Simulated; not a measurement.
# CaMn2P2 (P-3m1): notebook

One crystal, CaMn2P2, is run at these levels: PBE; tasks: single point.

All numbers are computed with an electronic-structure code; they aren't measurements. Logs are shortened: lines on timing, memory, paths and dates and some standing lists are left out, and cuts for length are marked.

**The experiment to reproduce.**

From “First-order transitions at the Neel temperatures of trigonal SrMn2P2 and CaMn2P2 single crystals containing corrugated-honeycomb Mn sublattices”, 2021, arxiv:2105.02394, for a bulk crystal of CaMn2P2: band gap 0.088 ± 0.001 eV (from transport).

How close the calculation comes is told below.

## Step 1: Starting point

It takes space group P-3m1 (No. 164, trigonal). The conventional cell has a = 3.795 Å, b = 3.795 Å, c = 6.782 Å, α = 90.00°, β = 90.00°, γ = 120.00°. Around Mn (site symmetry 3m) lie 4 P at 2.27 to 2.30 Å. Ca (site symmetry -3m) is surrounded by 6 P at 2.91 Å. Around P (site symmetry 3m) lie 4 Mn at 2.27 to 2.30 Å.

The cell is a database's computed one.

## Step 2: Single point, PBE, collinear spin, ferromagnetic start

Input file input.yaml:

```yaml
crystal:
  lattice:
    - [3.7945547274, 0.0, 0.0]
    - [-1.8972773637, 3.28618079, 0.0]
    - [0.0, 0.0, 6.781744]
  atoms:
    - { symbol: Mn, position: [0.6666666667, 0.3333333333, 0.38335], spin: 4.0 }
    - { symbol: Mn, position: [0.3333333333, 0.6666666667, 0.61665], spin: 4.0 }
    - { symbol: Ca, position: [0.0, 0.0, 0.0] }
    - { symbol: P, position: [0.3333333333, 0.6666666667, 0.281995] }
    - { symbol: P, position: [0.6666666667, 0.3333333333, 0.718005] }
hamiltonian:
  xc: pbe
  pseudopotentials: { kind: paw }
magnetization:
  spin_polarized: true
kpoints:
  mp_grid: { grid: [8, 8, 4] }
scf:
  occupations: { method: gaussian, width: 0.013 }
output:
  forces: true
  stress: true
  eigenvalues: true
```

Potentials or basis: built-in PAW.

Started as:

```sh
> dft run input.yaml --threads 2 --pin off --max-ram 5632MiB --backend cpu --events-out ev --progress --plain --runs-dir out
```

The log of the run:

```text
Warning: RAYON_NUM_THREADS=2 ignored (pool sized by the plan → 2); use --threads N
Engine: dft, x86_64-unknown-linux-gnu
Pseudopotentials: kind: paw
Pseudopotential: Mn, paw, valence charge 15, recommended cutoff 420 eV (normal), Mn.paw
Pseudopotential: Ca, paw, valence charge 10, recommended cutoff 420 eV (normal), Ca.paw
Pseudopotential: P, paw, valence charge 5, recommended cutoff 420 eV (normal), P.paw
Functional definition: PBE
  parameter kappa = 0.804
  parameter beta = 0.06672455060314922
  exchange = pbe_x(kappa = kappa, mu = beta*pi^2/3)
  correlation = pbe_c(beta = beta)
Crystal: 5 atoms, lattice volume = 84.566 Å³
Basis set: ecut = 420 eV, 1643 PW (Γ), exchange–correlation on 54×54×96 points (8 copies of the dense FFT grid, shifted against one another)
Bands: 35, of which v1, the nominal top of the filled ones, is band 25 counted from 1 (24 counted from 0)
Symmetry: 12 space group operations
Space group: P-3m1 (ITA 164), of the structure as read, at distance tolerance 4.4e-5 Å
Magnetic group: BNS 164.85 (UNI 1315), of the structure as read, at distance tolerance 4.4e-5 Å
k-points: 35 of 256
Non-local potential: Mn, projectors of the file, l = 0: 3, l = 1: 2, l = 2: 3, l = 3: 1
Non-local potential: Ca, projectors of the file, l = 0: 3, l = 1: 2, l = 2: 2
Non-local potential: P, projectors of the file, l = 0: 2, l = 1: 2, l = 2: 2
PAW form: soft (Blöchl's): semilocal exchange-correlation on the pseudo side does not see the compensation charge
PAW one-centre angular grid: Mn, 590 points (default); XC on 64 Gauss nodes
PAW one-centre angular grid: Ca, 110 points (default); XC on 64 Gauss nodes
PAW one-centre angular grid: P, 110 points (default); XC on 64 Gauss nodes
Initial density: superposition of atomic densities (chi_scale 0.1, normalization cell, long waves kept (reshape's long-wave potential 0.13 eV rms))
Starting moments: Σ|m| = 8 μB on 2 of 5 sites
Initial wavefunctions: pseudopotential atomic-orbital guess
Functional: x = pbe(κ = 0.804, μ = 0.2195149727645171), c = pbe(β = 0.06672455060314922)
SCF iter   1: F=—  HF=-11131.193009 eV  |F-HF|=—  |Δ(HF+E_count)|=         —  Δρ=1.24e-1 (↑1.24e-1 ↓6.74e-2)  dr2=1.05e1  dr2_m=6.58e0  M=4.031 μB ∫|m|=4.647 μB  β_m=0.30  ethr=3.10e-3  ⟨swp⟩=10.1  Hψ=13177  notcnv=0
Mixer restart at iter 1: flushing history
preconditioner: auto → Resta (q_TF=auto, 2.500 Å⁻¹)  ε∞=11.4  [insulator: Δε(μ)=0.026 eV  Ē_g=6.385 eV  σ=0.013 eV  W_gap=0.64  n_scr=22 (ndim 8)  ℏωp=20.6 eV  f_vac=0.000  D(μ)=2.99/eV (n_scr^D=22)  ε∞_Penn≈11.4]
spin=Collinear: Resta preconditioning applied to the charge; magnetization (m = ρ↑ − ρ↓) channel mixes plain (no charge-response kernel on spin).
SCF iter   2: F=—  HF=-11128.015328 eV  |F-HF|=—  |Δ(HF+E_count)|=    3.18e0  Δρ=5.91e-2 (↑5.12e-2 ↓5.91e-2)  dr2=1.43e0  dr2_m=2.19e0  M=4.359 μB ∫|m|=4.969 μB  β_m=0.43  ethr=3.10e-3  ⟨swp⟩=3.5  Hψ=4911  notcnv=0  defer=271
SCF iter   3: F=—  HF=-11128.906272 eV  |F-HF|=—  |Δ(HF+E_count)|=   8.91e-1  Δρ=3.25e-2 (↑3.15e-2 ↓3.25e-2)  dr2=2.43e-1  dr2_m=7.51e-1  M=4.163 μB ∫|m|=4.730 μB  β_m=0.59  ethr=2.85e-3  ⟨swp⟩=2.6  Hψ=3838  notcnv=0  defer=268
SCF iter   4: F=—  HF=-11129.387308 eV  |F-HF|=—  |Δ(HF+E_count)|=         —  Δρ=6.13e-3 (↑5.17e-3 ↓6.13e-3)  dr2=2.85e-1  dr2_m=1.10e-3  M=4.125 μB ∫|m|=4.635 μB  β_m=0.59  ethr=4.86e-4  ⟨swp⟩=2.9  Hψ=4155  notcnv=0  defer=267
[... 10 lines left out ...]
SCF 1 converged in 13 iterations: F = -11129.381751 eV  dr2 = 6.19e-9
SCF converged after 13 iterations
Magnetization: 3.8873 μB (26.9437 up, 23.0563 down)
Absolute magnetization: 4.4115 μB (∫|ρ↑−ρ↓|, with the PAW one-centre terms)
Spin contamination: 0.1337 ħ² per cell (⟨S²⟩ above its minimum at these occupations)
Per-site moments (μB) at R_I (Å): [(1.870130947732195, 0.9361871220569997), (1.8701309477321948, 0.936187122057), (-0.0017039608410256047, 1.1995802667296849), (-0.07868947223416686, 0.936187122057), (-0.07868947223416731, 0.9361871220569997)]
Free energy (F): -11129.381751 eV
Harris-Foulkes:  -11129.381751 eV  (|F-HF|=5.27e-9)
Internal energy: -11129.381395 eV  (E = F + TS)
E sigma→0 (E₀):  -11129.381573 eV
Entropy (-TS):   -0.000356 eV (-0.071 meV/atom)
Fermi energy:    11.059117 eV
--- Per-component energies (eV) ---
  E_band       = -646.788262
  E_kinetic    = 1038.664683
  E_local      = -6184.722003  (includes V_loc(G=0)·N_el)
  E_nonlocal   = 613.490628
  E_hartree    = 2576.509537
  E_xc         = -491.723379
  E_vxc        = -589.316594  (∫ρ·V_xc dr)
  E_paw        = -4597.564866  (= ΣΔE_a)
  E_vpaw       = -677.930836  (= ΣTr[D̂ρ^β])
  E_aug_tail   = -0.000020  (compensation charges beyond the density's cutoff)
  E_ewald      = -4084.035975
  E_smearing   = -0.000356  (= −TS)
  E_closure    = 0.000000  (closes the sum)
  Σ components = -11129.381751   (vs F -11129.381751, Δ=0.00e0)
--- Forces (eV/Å), atoms counted from 1 ---
  atom   1  Mn     0.00000000     0.00000000     0.05234700
  atom   2  Mn    -0.00000000    -0.00000000    -0.05234700
  atom   3  Ca    -0.00000000    -0.00000000     0.00000000
  atom   4  P      0.00000000     0.00000000     0.01820006
  atom   5  P      0.00000000     0.00000000    -0.01820006
  max |Σ_I F_I| component: 2.31e-18 eV/Å
--- Stress (GPa, compression-positive) ---
       -0.455040      -0.000000      -0.000000
       -0.000000      -0.455040       0.000000
       -0.000000      -0.000000      -0.626385
  P = ⅓ Tr σ = -0.5122 GPa (-5.122 kbar)
--- Band table (eV; the first three rows and the last of 70) ---
  k-point 0 ↑: bands = ["-69.0244", "-68.9978", "-37.8789", "-37.8789", "-37.8106", "-37.8106", "-37.6757", "-37.6062", "-29.3892", "-10.4878", "-10.3846", "-10.3846", "-0.9874", "0.3615", "5.8428", "7.0283", "7.0283", "7.1135", "7.3520", "7.3520", "9.1308", "9.1308", "9.8102", "10.3062", "10.3062", "12.4650", "12.4650", "13.0854", "13.4664", "13.8168", "13.8168", "14.7101", "14.7101", "14.8872", "15.4968"]
  k-point 1 ↑: bands = ["-69.0244", "-68.9978", "-37.8789", "-37.8789", "-37.8106", "-37.8106", "-37.6757", "-37.6063", "-29.3892", "-10.4885", "-10.3846", "-10.3846", "-0.8735", "0.1896", "5.9484", "6.9896", "6.9896", "7.1898", "7.3906", "7.3906", "9.1758", "9.1758", "9.8066", "10.2637", "10.2637", "12.0726", "12.5146", "12.5146", "13.4823", "13.4823", "14.3900", "14.8438", "14.8438", "15.3987", "15.6043"]
  k-point 2 ↑: bands = ["-69.0244", "-68.9978", "-37.8789", "-37.8789", "-37.8106", "-37.8106", "-37.6757", "-37.6063", "-29.3892", "-10.4891", "-10.3846", "-10.3846", "-0.7110", "-0.0283", "6.0472", "6.9573", "6.9573", "7.2805", "7.4229", "7.4229", "9.2231", "9.2231", "9.8081", "10.2200", "10.2200", "11.5666", "12.5877", "12.5877", "13.2123", "13.2123", "14.7632", "14.8795", "14.8795", "15.2614", "16.3861"]
  k-point 34 ↓: bands = ["-66.8594", "-66.8554", "-35.7586", "-35.7532", "-35.6936", "-35.6228", "-35.6126", "-35.5922", "-29.3728", "-10.5331", "-10.4815", "-10.4486", "0.6006", "0.7865", "6.2934", "6.3890", "7.2808", "7.3061", "8.2845", "8.2854", "9.7977", "10.3020", "10.5909", "10.7518", "11.4123", "11.9534", "12.0653", "12.6344", "12.9324", "13.6012", "14.7037", "15.2009", "16.0870", "16.6190", "17.3517"]
```

Wall time 21 s (2 threads of Intel Xeon at 2.50GHz (Skylake/Cascade Lake), shared host); peak memory 0.52 GiB.

What came out:

```
Free energy            : -11129.3818 eV
Pressure               : -0.5 GPa
Largest force          : 0.052 eV/Å
Band gap on the k mesh : none (metal or under the smearing width)
Net moment             : 3.89 μB per cell
Absolute moment        : 4.41 μB per cell
Site moments           : Mn +1.87; Ca -0.00; P -0.08 μB
```

Forces on the atoms (eV/Å):
```
Mn   0.000  0.000  0.052
Mn   0.000  0.000 -0.052
Ca   0.000  0.000  0.000
P    0.000  0.000  0.018
P    0.000  0.000 -0.018
```

Levels at points of the mesh, in eV from the Fermi level:
Spin up:
```tsv
k point	band 25	band 26	band 27	band 28	band 29	band 30
(0.00, 0.00, 0.00)	-0.75	1.41	1.41	2.03	2.41	2.76
(0.00, 0.00, -0.50)	-0.84	0.51	1.53	1.53	2.15	2.15
(0.00, -0.50, 0.00)	-0.92	-0.86	-0.77	-0.62	0.16	1.52
(0.00, -0.50, -0.50)	-0.93	-0.91	-0.86	-0.42	0.99	1.92
```
Spin down:
```csv
k point,band 20,band 21,band 22,band 23,band 24,band 25,band 26,band 27
"(0.00, 0.00, 0.00)",-2.94,-0.71,-0.71,0.62,0.83,0.83,2.21,2.46
"(0.00, 0.00, -0.50)",-2.80,-0.54,-0.54,0.64,0.64,0.74,1.28,2.10
"(0.00, -0.50, 0.00)",-2.42,-1.14,-0.94,-0.33,0.28,0.37,0.72,0.93
"(0.00, -0.50, -0.50)",-2.58,-1.00,-0.91,-0.36,-0.14,0.62,0.73,1.07
```

Caveat: only a ferromagnetic start was run, and an antiferromagnetic order may lie lower in energy.

## Step 3: Single point, PBE, collinear spin, ferromagnetic start

Changes to input.yaml since step 2:

```diff
@@ -19,3 +19,3 @@
 scf:
-  occupations: { method: gaussian, width: 0.013 }
+  occupations: { method: gaussian, width: 0.014 }
 output:
```

Potentials or basis: built-in PAW.

Started as:

```sh
> dft run input.yaml --threads 2 --pin off --max-ram 5632MiB --backend cpu --events-out ev --progress --plain --runs-dir out
```

Wall time 20 s (2 threads of Intel Xeon at 2.50GHz (Skylake/Cascade Lake), shared host); peak memory 0.52 GiB.

It converged, with:

```yaml
Free_energy: -11129.3818 eV
Pressure: -0.5 GPa
Largest_force: 0.052 eV/Å
Band_gap_on_the_k_mesh: none (metal or under the smearing width)
Net_moment: 3.89 μB per cell
Absolute_moment: 4.41 μB per cell
Site_moments: Mn +1.87; Ca -0.00; P -0.08 μB
```

Forces in eV/Å, atoms in the order of the input:
```
Mn   0.000  0.000  0.052
Mn   0.000  0.000 -0.052
Ca   0.000  0.000  0.000
P    0.000  0.000  0.018
P    0.000  0.000 -0.018
```

Stress tensor (GPa, compression positive):
```
-0.46  0.00  0.00
 0.00 -0.46  0.00
 0.00  0.00 -0.63
```

Levels at points of the mesh, in eV from the Fermi level:
Spin up:
| k point | band 23 | band 24 | band 25 | band 26 | band 27 | band 28 | band 29 | band 30 | band 31 | band 32 |
| --- | --- | --- | --- | --- | --- | --- | --- | --- | --- | --- |
| (0.00, 0.00, 0.00) | -1.25 | -0.75 | -0.75 | 1.41 | 1.41 | 2.03 | 2.41 | 2.76 | 2.76 | 3.65 |
| (0.00, 0.00, -0.50) | -1.25 | -0.84 | -0.84 | 0.51 | 1.53 | 1.53 | 2.15 | 2.15 | 3.70 | 3.82 |
| (0.00, -0.50, 0.00) | -1.89 | -1.46 | -0.92 | -0.86 | -0.77 | -0.62 | 0.16 | 1.52 | 3.20 | 4.83 |
| (0.00, -0.50, -0.50) | -1.87 | -1.56 | -0.93 | -0.91 | -0.86 | -0.42 | 0.99 | 1.92 | 2.34 | 4.24 |
Spin down:
```csv
k point,band 21,band 22,band 23,band 24,band 25,band 26
"(0.00, 0.00, 0.00)",-0.71,-0.71,0.62,0.83,0.83,2.21
"(0.00, 0.00, -0.50)",-0.54,-0.54,0.64,0.64,0.74,1.28
"(0.00, -0.50, 0.00)",-1.14,-0.94,-0.33,0.28,0.37,0.73
"(0.00, -0.50, -0.50)",-1.00,-0.91,-0.36,-0.14,0.62,0.73
```

Caveat: only a ferromagnetic start was run, and an antiferromagnetic order may lie lower in energy.

## Step 4: How close it comes

Step 2. A measured gap of CaMn2P2 is 0.088 eV (from transport; “First-order transitions at the Neel temperatures of trigonal SrMn2P2 and CaMn2P2 single crystals containing corrugated-honeycomb Mn sublattices”, 2021, arxiv:2105.02394); the calculated 0.00 eV misses it by -0.09 eV. The value is that of PBE on a finite k mesh, which can miss the band edges, without temperature or zero-point motion. Semilocal functionals fall short of measured gaps as a rule. The run's magnetic order (collinear spin, ferromagnetic start) needn't be the measured crystal's. The cell is a database's relaxed one, not the measured one, which moves gaps too.

Step 3. A measured gap of CaMn2P2 is 0.088 eV (from transport; “First-order transitions at the Neel temperatures of trigonal SrMn2P2 and CaMn2P2 single crystals containing corrugated-honeycomb Mn sublattices”, 2021, arxiv:2105.02394); the calculated 0.00 eV misses it by -0.09 eV. The value is that of PBE on a finite k mesh, which can miss the band edges, without temperature or zero-point motion. Semilocal functionals fall short of measured gaps as a rule. The run's magnetic order (collinear spin, ferromagnetic start) needn't be the measured crystal's. The cell is a database's relaxed one, not the measured one, which moves gaps too.
